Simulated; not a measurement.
# MoF3 (Pm-3m): one cell under locks on the spin (series 2), part 2 of 2

What does it cost to force the spins of MoF3 (Pm-3m) into other sizes and orders? Cell and atoms stay fixed.

DFT PBE+U (U_eff = 1 eV on Mo d), plane waves, PAW. Earlier steps stand in the parts before.

## 5. Ferromagnetic start, free, default search

Input file input.yaml:

```yaml
crystal:
  lattice:
    - [3.89850041, 0.0, 0.0]
    - [0.0, 3.89850041, 0.0]
    - [0.0, 0.0, 3.89850041]
  atoms:
    - { symbol: Mo, position: [0.0, 0.0, 0.0], spin: 3.0 }
    - { symbol: F, position: [0.5, 0.0, 0.0] }
    - { symbol: F, position: [0.0, 0.5, 0.0] }
    - { symbol: F, position: [0.0, 0.0, 0.5] }
basis:
  ecutwfc: 420
  ecutrho_ratio: 4
kpoints:
  mp_grid: { grid: [5, 5, 5] }
hamiltonian:
  xc: pbe
  hubbard: { sites: [{ site: 0, l: d, u_eff: 1.0 }] }
scf:
  occupations: { method: gaussian, width: 0.05 }
output:
  forces: true
  stress: true
  eigenvalues: true
  populations: true
  hubbard: { sites: [{ site: 0, l: d }] }
magnetization:
  spin_polarized: true
```

On the command line:

```
dft run input.yaml --threads 2 --pin off --max-ram 3072MiB --backend cpu --events-out ev --progress --plain --runs-dir out
```

The program printed:

```text
Warning: RAYON_NUM_THREADS=2 ignored (pool sized by the plan → 2); use --threads N
Mo: projections on atomic orbitals take those of the free atom [Ar 3d10] 4s2 4p6 4d5 5s1, of charge +0.00 (hamiltonian.pseudopotentials.projection_atoms); the dataset's partial waves leave at most 6.0e-6 of an orbital's norm unspanned inside its sphere
F: projections on atomic orbitals take those of the free atom [He] 2s2 2p5, of charge +0.00 (hamiltonian.pseudopotentials.projection_atoms); the dataset's partial waves leave at most 1.6e-8 of an orbital's norm unspanned inside its sphere
Engine: dft, aarch64-unknown-linux-gnu
Pseudopotentials: kind: paw
Pseudopotential: Mo, paw, valence charge 14, recommended cutoff 420 eV (normal), Mo.paw
Pseudopotential: F, paw, valence charge 7, recommended cutoff 420 eV (normal), F.paw
Functional definition: PBE
  parameter kappa = 0.804
  parameter beta = 0.06672455060314922
  exchange = pbe_x(kappa = kappa, mu = beta*pi^2/3)
  correlation = pbe_c(beta = beta)
Crystal: 4 atoms, lattice volume = 59.251 Å³
Basis set: ecut = 420 eV, 1189 PW (Γ), exchange–correlation on 54×54×54 points (8 copies of the dense FFT grid, shifted against one another)
Bands: 23, of which v1, the nominal top of the filled ones, is band 18 counted from 1 (17 counted from 0)
Symmetry: 48 space group operations
Space group: Pm-3m (ITA 221), of the structure as read, at distance tolerance 3.9e-5 Å
Magnetic group: BNS 221.92 (UNI 1594), of the structure as read, at distance tolerance 3.9e-5 Å
k-points: 10 of 125
Non-local potential: Mo, projectors of the file, l = 0: 3, l = 1: 2, l = 2: 2, l = 3: 1
Non-local potential: F, projectors of the file, l = 0: 2, l = 1: 2, l = 2: 1
PAW form: soft (Blöchl's): semilocal exchange-correlation on the pseudo side does not see the compensation charge
PAW one-centre angular grid: Mo, 590 points (default); XC on 64 Gauss nodes
PAW one-centre angular grid: F, 110 points (default); XC on 64 Gauss nodes
Initial density: superposition of atomic densities (chi_scale 0.1, normalization cell, long waves kept (reshape's long-wave potential 0.01 eV rms))
Starting moments: Σ|m| = 3 μB on 1 of 4 sites
Initial wavefunctions: pseudopotential atomic-orbital guess
Functional: x = pbe(κ = 0.804, μ = 0.2195149727645171), c = pbe(β = 0.06672455060314922)
SCF iter   1: F=—  HF=-7379.751413 eV  |F-HF|=—  |Δ(HF+E_count)|=         —  Δρ=5.96e-2 (↑4.29e-2 ↓5.96e-2)  dr2=2.34e0  dr2_m=8.02e-1  M=2.760 μB ∫|m|=2.819 μB  β_m=0.30  ethr=3.10e-3  ⟨swp⟩=6.1  Hψ=2118  notcnv=0
preconditioner: auto → none  [metal: Δε(μ)=0.008 eV  Ē_g=14.569 eV  σ=0.050 eV  W_gap=0.10  n_scr=18 (ndim 8)  ℏωp=25.1 eV  f_vac=0.219  D(μ)=5.31/eV (n_scr^D=80)  sad-step TF]
SCF iter   2: F=—  HF=-7379.771807 eV  |F-HF|=—  |Δ(HF+E_count)|=   2.04e-2  Δρ=3.88e-2 (↑3.62e-2 ↓3.88e-2)  dr2=9.19e-1  dr2_m=4.88e-1  M=2.814 μB ∫|m|=2.856 μB  β_m=0.30  ethr=3.10e-3  ⟨swp⟩=2.0  Hψ=752  notcnv=0  defer=10
preconditioner: auto → Resta (q_TF=auto, 2.499 Å⁻¹)  ε∞=3.8  [insulator: Δε(μ)=0.254 eV  Ē_g=14.917 eV  σ=0.050 eV  W_gap=0.63  n_scr=18 (ndim 8)  ℏωp=25.1 eV  f_vac=0.222  D(μ)=4.59/eV (n_scr^D=56)  ε∞_Penn≈3.8]
spin=Collinear: Resta preconditioning applied to the charge; magnetization (m = ρ↑ − ρ↓) channel mixes plain (no charge-response kernel on spin).
SCF iter   3: F=—  HF=-7379.834761 eV  |F-HF|=—  |Δ(HF+E_count)|=   6.30e-2  Δρ=2.63e-2 (↑2.63e-2 ↓2.13e-2)  dr2=1.97e-1  dr2_m=2.69e-1  M=2.990 μB ∫|m|=3.022 μB  β_m=0.30  ethr=2.62e-3  ⟨swp⟩=2.2  Hψ=724  notcnv=0  defer=11
SCF iter   4: F=—  HF=-7379.961671 eV  |F-HF|=—  |Δ(HF+E_count)|=   1.27e-1  Δρ=1.88e-2 (↑1.88e-2 ↓1.52e-2)  dr2=3.67e-2  dr2_m=1.51e-1  M=3.000 μB ∫|m|=3.028 μB  β_m=0.30  ethr=5.62e-4  ⟨swp⟩=2.6  Hψ=975  notcnv=0  defer=11
SCF iter   5: F=—  HF=-7380.052719 eV  |F-HF|=—  |Δ(HF+E_count)|=   9.10e-2  Δρ=1.22e-2 (↑1.20e-2 ↓1.22e-2)  dr2=7.70e-3  dr2_m=7.85e-2  M=3.000 μB ∫|m|=3.027 μB  β_m=0.30  ethr=1.05e-4  ⟨swp⟩=2.5  Hψ=896  notcnv=0  defer=11
SCF iter   6: F=—  HF=-7380.101694 eV  |F-HF|=—  |Δ(HF+E_count)|=   4.90e-2  Δρ=9.42e-3 (↑8.18e-3 ↓9.42e-3)  dr2=1.13e-3  dr2_m=4.18e-2  M=3.000 μB ∫|m|=3.026 μB  β_m=0.30  ethr=2.20e-5  ⟨swp⟩=2.3  Hψ=905  notcnv=0  defer=11
SCF iter   7: F=—  HF=-7380.129399 eV  |F-HF|=—  |Δ(HF+E_count)|=   2.77e-2  Δρ=6.72e-3 (↑6.72e-3 ↓6.38e-3)  dr2=7.11e-4  dr2_m=2.30e-2  M=3.000 μB ∫|m|=3.025 μB  β_m=0.30  ethr=3.24e-6  ⟨swp⟩=2.0  Hψ=899  notcnv=0  defer=11
Mixer restart at iter 7: flushing history
spin-set hold released at iteration 7 (site moments contracting): the magnetisation degrees of freedom join the quasi-Newton model from the next iteration; the mixer history was flushed
SCF iter   8: F=—  HF=-7380.142913 eV  |F-HF|=—  |Δ(HF+E_count)|=   1.35e-2  Δρ=4.86e-3 (↑4.86e-3 ↓4.73e-3)  dr2=2.58e-4  dr2_m=1.24e-2  M=3.000 μB ∫|m|=3.025 μB  β_m=0.65  ethr=2.03e-6  ⟨swp⟩=2.0  Hψ=847  notcnv=0  defer=11
SCF iter   9: F=—  HF=-7380.158140 eV  |F-HF|=—  |Δ(HF+E_count)|=   1.52e-2  Δρ=4.01e-4 (↑4.01e-4 ↓1.84e-4)  dr2=1.01e-4  dr2_m=2.37e-5  M=3.000 μB ∫|m|=3.024 μB  β_m=0.62  ethr=7.38e-7  ⟨swp⟩=3.0  Hψ=1000  notcnv=0  defer=11
SCF iter  10: F=—  HF=-7380.158125 eV  |F-HF|=—  |Δ(HF+E_count)|=   1.48e-5  Δρ=1.69e-4 (↑7.08e-5 ↓1.69e-4)  dr2=8.38e-6  dr2_m=5.87e-6  M=3.000 μB ∫|m|=3.024 μB  β_m=0.74  ethr=2.88e-7  ⟨swp⟩=2.1  Hψ=724  notcnv=0  defer=11
SCF iter  11: F=—  HF=-7380.158127 eV  |F-HF|=—  |Δ(HF+E_count)|=   1.24e-6  Δρ=4.18e-5 (↑3.77e-5 ↓4.18e-5)  dr2=6.73e-7  dr2_m=7.59e-7  M=3.000 μB ∫|m|=3.024 μB  β_m=0.87  ethr=2.39e-8  ⟨swp⟩=2.5  Hψ=762  notcnv=0  defer=11
iter 12 did not close the SCF: its close was put off for a magnetic moment that had not settled (scf_convergence_deferred on its scf_iter line)
SCF iter  12: F=-7380.158127 eV  HF=-7380.158127 eV  |F-HF|=8.15e-10  |Δ(HF+E_count)|=   2.72e-9  Δρ=6.27e-6 (↑6.27e-6 ↓6.07e-6)  dr2=3.03e-8  dr2_m=1.63e-8  M=3.000 μB ∫|m|=3.024 μB  β_m=0.94  ethr=2.86e-10  ⟨swp⟩=5.7  Hψ=2124  notcnv=0
iter 13 met the thresholds in force, and the SCF goes on: an eigenvalue changes by 0.06 meV, over its tolerance of 0.05 meV (output.eigenvalues, Limitations)
SCF iter  13: F=-7380.158127 eV  HF=-7380.158127 eV  |F-HF|=6.55e-10  |Δ(HF+E_count)|=   8.11e-9  Δρ=5.42e-7 (↑5.19e-7 ↓5.42e-7)  dr2=1.22e-9  dr2_m=1.10e-11  M=3.000 μB ∫|m|=3.024 μB  β_m=0.97  ethr=8.64e-11  ⟨swp⟩=2.5  Hψ=1532  notcnv=0
SCF iter  14: F=-7380.158127 eV  HF=-7380.158127 eV  |F-HF|=9.19e-11  |Δ(HF+E_count)|=  9.92e-10  Δρ=2.24e-7 (↑1.55e-7 ↓2.24e-7)  dr2=7.26e-11  dr2_m=4.85e-12  M=3.000 μB ∫|m|=3.024 μB  ethr=3.48e-12  ⟨swp⟩=1.0  Hψ=1167  notcnv=0
SCF 1 converged in 14 iterations: F = -7380.158127 eV  dr2 = 7.26e-11
SCF converged after 14 iterations
an eigenvalue changed by more than its tolerance at an iteration that met the thresholds in force, so the SCF went on 1 time: the last check found none over its tolerance
Magnetization: 3.0000 μB (19.0000 up, 16.0000 down)
Absolute magnetization: 3.0278 μB (∫|ρ↑−ρ↓|, with the PAW one-centre terms)
Spin contamination: 0.0034 ħ² per cell (⟨S²⟩ above its minimum at these occupations)
Per-site moments (μB) at R_I (Å): [(1.5493374163588165, 0.8040657095625), (0.09472939783876655, 0.8040657095625), (0.09472939783876622, 0.8040657095625), (0.09472939783876613, 0.8040657095625)]
Free energy (F): -7380.158127 eV
Harris-Foulkes:  -7380.158127 eV  (|F-HF|=9.19e-11)
Internal energy: -7380.158127 eV  (E = F + TS)
E sigma→0 (E₀):  -7380.158127 eV
Fermi energy:    8.075060 eV
--- Per-component energies (eV) ---
  E_band       = -370.510952
  E_kinetic    = 1069.013009
  E_local      = -3818.248572  (includes V_loc(G=0)·N_el)
  E_nonlocal   = 369.257341
  E_hartree    = 1445.784869
  E_xc         = -422.221435
  E_vxc        = -534.879151  (∫ρ·V_xc dr)
  E_hubbard    = 0.550015  (on-site DFT+U / exact-exchange correction)
  E_vhub       = -1.015648  (the Hubbard potential's part of the band-sum identity)
  E_paw        = -3806.524375  (= ΣΔE_a)
  E_vpaw       = -346.213982  (= ΣTr[D̂ρ^β])
  E_aug_tail   = 0.006234  (compensation charges beyond the density's cutoff)
  E_ewald      = -2217.775212
  E_smearing   = -0.000000  (= −TS)
  E_closure    = -0.000000  (closes the sum)
  Σ components = -7380.158127   (vs F -7380.158127, Δ=0.00e0)
--- Forces (eV/Å), atoms counted from 1 ---
  atom   1  Mo     0.00000000    -0.00000000    -0.00000000
  atom   2  F     -0.00000000    -0.00000000     0.00000000
  atom   3  F      0.00000000     0.00000000    -0.00000000
  atom   4  F      0.00000000     0.00000000     0.00000000
  max |Σ_I F_I| component: 2.89e-29 eV/Å
--- Stress (GPa, compression-positive) ---
       25.781199       0.000000       0.000000
       -0.000000      25.781199       0.000000
        0.000000       0.000000      25.781199
  P = ⅓ Tr σ = 25.7812 GPa (257.812 kbar)
--- Band table (eV; the first three rows and the last of 20) ---
  k-point 0 ↑: bands = ["-55.2075", "-29.5393", "-29.5393", "-29.5393", "-18.7748", "-18.4986", "-18.4986", "-0.2581", "-0.2581", "-0.2581", "0.9259", "0.9259", "0.9259", "0.9448", "0.9448", "0.9448", "5.0660", "5.0660", "5.0660", "9.0832", "9.0832", "9.7078", "18.6233"]
  k-point 1 ↑: bands = ["-55.2066", "-29.6099", "-29.5379", "-29.5379", "-18.7074", "-18.4965", "-18.2803", "-1.0485", "-0.2496", "-0.2496", "0.5228", "0.5506", "0.5506", "0.8973", "0.9373", "0.9373", "5.0802", "5.7128", "5.7128", "9.0953", "9.9169", "10.5204", "16.4551"]
  k-point 2 ↑: bands = ["-55.2047", "-29.7209", "-29.5357", "-29.5357", "-18.6738", "-18.4932", "-17.8294", "-2.3918", "-0.2156", "-0.2156", "0.0441", "0.0441", "0.2560", "0.8197", "0.9433", "0.9433", "5.1032", "6.6541", "6.6541", "9.1143", "10.8775", "12.1871", "14.4421"]
  k-point 9 ↓: bands = ["-53.4563", "-27.8722", "-27.8715", "-27.8715", "-17.5803", "-17.5529", "-17.5529", "-2.2287", "-2.2287", "-1.7063", "-0.7074", "-0.6699", "-0.6699", "1.7687", "1.7687", "1.8038", "10.6269", "10.6613", "10.6613", "14.0135", "14.2189", "14.2189", "16.3314"]
Occupation matrices written to <dir>
--- Löwdin populations: 4 sites ---
  site symbol       q [e]    m [muB]
     0     Mo     12.5121     2.6246
     1      F      7.4443     0.0994
     2      F      7.4443     0.0994
     3      F      7.4443     0.0994
  spilling = 0.004425 (of n_electrons = 35.000000)
--- Occupation matrices: 1 shell (run DFT+U table (all-electron-ortho-atomic); ε = 8.75e-5) ---
  Mo0 d_4D: site group Oh (m-3m)
  Mo0 d_4D up     Tr n = 3.4224  λ = 0.245 0.245 0.978 0.978 0.978  [2× z2 0.50 (Eg 1.00) Eg(1.00) | 3× xz 0.33 (T2g 1.00) T2g(1.00)]
  Mo0 d_4D dn     Tr n = 0.8090  λ = 0.120 0.120 0.120 0.224 0.224  [3× xz 0.33 (T2g 1.00) T2g(1.00) | 2× z2 0.50 (Eg 1.00) Eg(1.00)]
  Tr n, λ and their labels are of the run-group-symmetrised matrices; stabiliser: 48 of 96 elements of G0×{1,Θ} (closed), max defect 1.9e-15 at τ = 1.9e-5
```

Run time: 4.5 s. Hardware: 2 threads of Arm Neoverse N1, shared host; peak memory 0.37 GiB.

End state: a gap on the mesh of 0.71 eV, pressure 25.8 GPa, moments in spheres Mo 1.55; F 0.09 μB, largest force component 0.00 eV/Å, 48 symmetry operations imposed.

The shells' filling, with natural orbitals sorted by occupation:

```csv
shell,channel,electrons,over 0.8,0.2 to 0.8,under 0.2
Mo 4d (atom 1),up,3.42,3,2,0
Mo 4d (atom 1),down,0.81,0,2,3
```

## 6. Total moment locked, 0.75 μB per cell

input.yaml: that of step 5 with these lines changed.

```diff
@@ -6,3 +6,3 @@
   atoms:
-    - { symbol: Mo, position: [0.0, 0.0, 0.0], spin: 3.0 }
+    - { symbol: Mo, position: [0.0, 0.0, 0.0], spin: 0.75 }
     - { symbol: F, position: [0.5, 0.0, 0.0] }
@@ -20,2 +20,4 @@
   occupations: { method: gaussian, width: 0.05 }
+  lower_state_search: "off"
+  max_iter: 150
 output:
@@ -28 +30,3 @@
   spin_polarized: true
+  initial_magnetization: 0.75
+  spin_locking: { lock_magnetization: hard }
```

The lock stays on to the end, so the result is a constrained state.

On the command line:

```
dft run input.yaml --threads 2 --pin off --max-ram 3072MiB --backend cpu --events-out ev --progress --plain --runs-dir out
```

The program printed, shortened:

```text
Warning: output.stress: scf.convergence.dr2_threshold = 1e-7 eV (the SCF's general default) is looser than the 4e-10 eV advised for a printed stress (1e-10 eV for each atom of the cell: 4). What an SCF threshold leaves in a stress goes as its square root, and in the free energy as the [...]
Warning: RAYON_NUM_THREADS=2 ignored (pool sized by the plan → 2); use --threads N
Mo: projections on atomic orbitals take those of the free atom [Ar 3d10] 4s2 4p6 4d5 5s1, of charge +0.00 (hamiltonian.pseudopotentials.projection_atoms); the dataset's partial waves leave at most 6.0e-6 of an orbital's norm unspanned inside its sphere
F: projections on atomic orbitals take those of the free atom [He] 2s2 2p5, of charge +0.00 (hamiltonian.pseudopotentials.projection_atoms); the dataset's partial waves leave at most 1.6e-8 of an orbital's norm unspanned inside its sphere
[...]
[... 2 set-up lines as earlier in the session ...]
[...]
  atom   4  F      0.00000000     0.00000000     0.00000000
[...]
--- Stress (GPa, compression-positive) ---
       17.477439       0.000000       0.000000
        0.000000      17.477439       0.000000
        0.000000       0.000000      17.477439
  P = ⅓ Tr σ = 17.4774 GPa (174.774 kbar)
--- Band table (eV; the first three rows and the last of 20) ---
[... band rows left out ...]
[...]
Occupation matrices written to <dir>
--- Löwdin populations: 4 sites ---
  site symbol       q [e]    m [muB]
     0     Mo     12.7289     0.6564
     1      F      7.3867     0.0263
     2      F      7.3867     0.0263
     3      F      7.3867     0.0263
  spilling = 0.003172 (of n_electrons = 35.000000)
--- Occupation matrices: 1 shell (run DFT+U table (all-electron-ortho-atomic); ε = 5.34e-4) ---
  Mo0 d_4D: site group Oh (m-3m)
  Mo0 d_4D up     Tr n = 2.5527  λ = 0.231 0.231 0.697 0.697 0.697  [2× z2 0.50 (Eg 1.00) Eg(1.00) | 3× xz 0.33 (T2g 1.00) T2g(1.00)]
  Mo0 d_4D dn     Tr n = 1.8984  λ = 0.227 0.227 0.482 0.482 0.482  [2× z2 0.50 (Eg 1.00) Eg(1.00) | 3× xz 0.33 (T2g 1.00) T2g(1.00)]
  Tr n, λ and their labels are of the run-group-symmetrised matrices; stabiliser: 48 of 96 elements of G0×{1,Θ} (closed), max defect 1.7e-15 at τ = 1.1e-4
```

Run time: 2.9 s. Hardware: 2 threads of Arm Neoverse N1, shared host; peak memory 0.36 GiB.

End state: no gap, pressure 17.5 GPa, moments in spheres Mo 0.39 μB, largest force component 0.00 eV/Å, 48 symmetry operations imposed.

The shells' filling, with natural orbitals sorted by occupation:

```csv
shell,channel,electrons,over 0.8,0.2 to 0.8,under 0.2
Mo 4d (atom 1),up,2.55,0,5,0
Mo 4d (atom 1),down,1.90,0,5,0
```

## 7. All runs side by side

What follows sums up all 2 parts.

Energies count from the lowest free state and have the smearing extrapolated to zero; for held moments they are taken at the target, with the constraint's term.

| start | energy (meV/atom) | gap (eV) | pressure (GPa) | largest moment (μB) | SCF cycles | time |
| --- | --- | --- | --- | --- | --- | --- |
| ferromagnetic start, free, symmetry kept, no search (earlier series) | 0.0 | 0.71 | 25.8 | 1.55 | 11 | 3.6 s |
| ferromagnetic start, free, default search | 0.0 | 0.71 | 25.8 | 1.55 | 14 | 4.5 s |
| site moments held (series factor 0.8; the input gives the size) [held] | 46.5 | metal | 22.9 | 1.24 | 53 | 12 s |
| site moments held (series factor 0.3; the input gives the size) [held] | 160.4 | metal | 17.8 | 0.46 | 50 | 11 s |
| total moment locked, 0.75 μB per cell [held] | 166.4 | metal | 17.5 | 0.39 | 8 | 2.9 s |
| total moment held at first, then free, 1.50 μB per cell | 173.6 | metal | 16.9 | 0.06 | 25 | 5.6 s |

The 3 free runs end at 2 energies more than 1 meV/atom apart (states closer than that can still differ), spread over 174 meV/atom; the lowest came from «ferromagnetic start, free, symmetry kept, no search (earlier series)» and 1 more start. Their gaps on the mesh range from zero to 0.71 eV, so the gap depends on the state reached. The run with the program's default settings reaches the lowest one found. The cheapest of the held states, «site moments held (series factor 0.8; the input gives the size)», lies +47 meV/atom from the lowest free state; part of that can come from another filling of the orbitals. The lowest state found need not be the ground state, and the geometry wasn't relaxed for any of them.
